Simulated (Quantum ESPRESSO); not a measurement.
The system is PbO (Litharge).

```
Pb O
1.0
     3.99000    0.00000    0.00000
     0.00000    3.99000    0.00000
     0.00000    0.00000    5.01000
Pb O
2 2
Cartesian
  1.9950 0.0000 3.8076
  0.0000 1.9950 1.2024
  1.9950 1.9950 0.0000
  0.0000 0.0000 0.0000
```

| Item | Value |
| --- | --- |
| Program | Quantum ESPRESSO 7.5 |
| Task | relaxation of cell and atoms |
| Functional | PBEsol |
| Dispersion | D3 |
| Potentials or basis | GBRV 1.5 PBEsol |
| Cutoff | 612 eV |
| Density cutoff | 4898 eV |
| k mesh | 6 × 6 × 5 |
| Occupations | fermi-dirac, width 0.05 eV |
| Spin | no spin polarisation |

At the start: pressure -2.0 GPa; volume 19.94 Å³/atom.

Where does the relaxation end?

Over 13 steps the energy falls by 3.4 meV/atom and the volume is 19.15 Å³/atom (-4.0 %); space group P4/nmm (No. 129, to 0.05 Å).

Step by step:
```csv
step,energy change (eV),largest force (eV/Å),pressure (GPa),volume (Å³)
1,0.0000,0.3540,-1.98,79.76
2,-0.0052,0.2415,-1.52,79.55
3,-0.0104,0.0549,-0.29,78.98
4,-0.0105,0.0457,-0.31,78.95
5,-0.0116,0.0214,-0.26,78.32
6,-0.0116,0.0291,-0.07,77.85
7,-0.0117,0.0134,0.04,77.71
8,-0.0118,0.0175,0.18,77.57
9,-0.0119,0.0381,0.32,77.34
10,-0.0122,0.0674,0.43,77.09
11,-0.0130,0.0792,0.44,76.67
12,-0.0135,0.0530,0.25,76.56
13,-0.0137,0.0132,0.05,76.59
```

Final structure:
```yaml
crystal:
  lattice:
    - [3.98107, 0.00000, 0.00000]
    - [0.00000, 3.98107, 0.00000]
    - [0.00000, 0.00000, 4.83267]
  atoms:
    - { symbol: Pb, position: [0.50000, 0.00000, 0.75625] }
    - { symbol: Pb, position: [0.00000, 0.50000, 0.24375] }
    - { symbol: O, position: [0.50000, 0.50000, 0.00000] }
    - { symbol: O, position: [0.00000, 0.00000, 0.00000] }
```

Cost: the PBEsol+D3 cell relaxation behind this (4 atoms in its input) took 7.3 min of wall time on 2 MPI ranks of Arm Neoverse V2. The host was shared, so the time is rough.
